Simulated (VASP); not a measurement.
KMnF3 under changes of volume

One of the cells (14.999 Å³/atom); the others are scaled copies at fixed shape and fractional positions:

```
Mn K F
1.0
     4.21704    0.00000    0.00000
     0.00000    4.21704    0.00000
     0.00000    0.00000    4.21704
Mn K F
1 1 3
Direct
  0.00000 0.00000 0.00000
  0.50000 0.50000 0.50000
  0.00000 0.00000 0.50000
  0.00000 0.50000 0.00000
  0.50000 0.00000 0.00000
```

* Program: VASP 6.6.1
* Functional: PBEsol
* Potentials or basis: VASP PAW PBE potentials, release 64 (Mn_pv, K_sv, F)
* Cutoff: 520 eV
* k mesh: 6 × 6 × 6
* Occupations: fermi-dirac, width 0.05 eV
* Spin: collinear spin, ferromagnetic start
* Starting moments: [4.0, 0.0, 0.0, 0.0, 0.0] μB

| volume (Å³/atom) | energy over the lowest point (meV/atom) | pressure (GPa) | gap on the mesh (eV) |
| --- | --- | --- | --- |
| 13.822 | 11.25 | 4.5 | 0.96 |
| 14.116 | ? | ? | ? |
| 14.411 | 0.00 | 1.1 | 1.04 |
| 14.999 | 0.21 | -1.7 | 1.13 |
| 15.293 | 3.86 | -2.8 | 1.17 |
| 15.587 | 9.48 | -3.9 | 1.21 |

Question: What does the run at 14.116 Å³/atom give?

Answer: Energy over the lowest point 4.07 meV/atom; pressure 2.7 GPa; gap on the mesh 1.00 eV.

Worked out: A Birch-Murnaghan fit of order 3 (a polynomial in V^(-2/3)) to the other rows has its minimum at 14.69 Å³/atom with B0 = V·E''(V) = 69 GPa and B' = 4.9. It gives 4.02 meV/atom at 14.116 Å³/atom, against the run's 4.07, and -dE/dV = 3.0 GPa, against 2.7. A straight line through the other rows of the gap, of slope 2.1 eV per unit of ln V, gives 1.00 eV, against the run's 1.00.

Energies are extrapolated to zero smearing.

Caveats: the PAW data sets were made with another functional, which shifts forces and pressure a little; a cell with one magnetic atom can't hold antiferromagnetic order, which such compounds often take.

A mesh can miss the band edges.

Cost: 6 timed runs behind this (PBEsol equation of state; inputs of 5 atoms) took 26 to 28 s of wall time each (median 27 s), on 2 MPI ranks of AMD EPYC 9R45 (Zen 5). Launch command: `mpirun -np 2 vasp_std > vasp.out`. The hosts were shared with other jobs, which can slow a run.
